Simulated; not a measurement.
## An inverse problem

Cell vectors (Å):

```
3.7247 0.0000 0.0000
0.0000 3.7247 0.0000
0.0000 0.0000 3.7247
```

```csv
atom,a,b,c
X,0.0000,0.0000,0.0000
H,0.5000,0.5000,0.5000
```

Method: PBEsol, all-electron LAPW, scalar-relativistic. k mesh 6×6×6, fixed occupations.

Harmonic phonons of a crystal by Kohn-Sham DFT at the given cell, standard atomic masses, acoustic sum rule imposed; negative wavenumbers are unstable modes.

| point | q a (r.l.u.) | q b (r.l.u.) | q c (r.l.u.) | branch | phonon wavenumber (cm⁻¹) |
| --- | --- | --- | --- | --- | --- |
| Gamma | 0 | 0 | 0 | 4 | 363.1 |
| X | 0.5 | 0 | 0 | 1 | 26.2 |
| X | 0.5 | 0 | 0 | 3 | 90.1 |
| X | 0.5 | 0 | 0 | 4 | 438.9 |
| X | 0.5 | 0 | 0 | 6 | 692.6 |
| M | 0.5 | 0.5 | 0 | 1 | 20.7 |
| M | 0.5 | 0.5 | 0 | 2 | 79.5 |
| M | 0.5 | 0.5 | 0 | 4 | 349.8 |
| M | 0.5 | 0.5 | 0 | 5 | 465.4 |
| R | 0.5 | 0.5 | 0.5 | 1 | 73.2 |
| R | 0.5 | 0.5 | 0.5 | 4 | 533.7 |

Q: All X atoms are one element. Which one was computed?

A: Cs; the crystal is CsH (Pm-3m, a database entry that needn't be its stable phase).

Known limits: a very soft zone-boundary mode, near an instability or sensitive to the mesh; no LO-TO term at the zone centre.

The PBEsol phonon run behind this took 2.1 min (wall time) on one thread of Arm Neoverse V2, with a peak memory of 0.33 GiB. Command: `dft run input.yaml --threads 1 --pin off --max-ram 3072MiB --backend cpu --events-out ev --progress --plain --runs-dir out`. The host was shared with other jobs. The program was a development build.
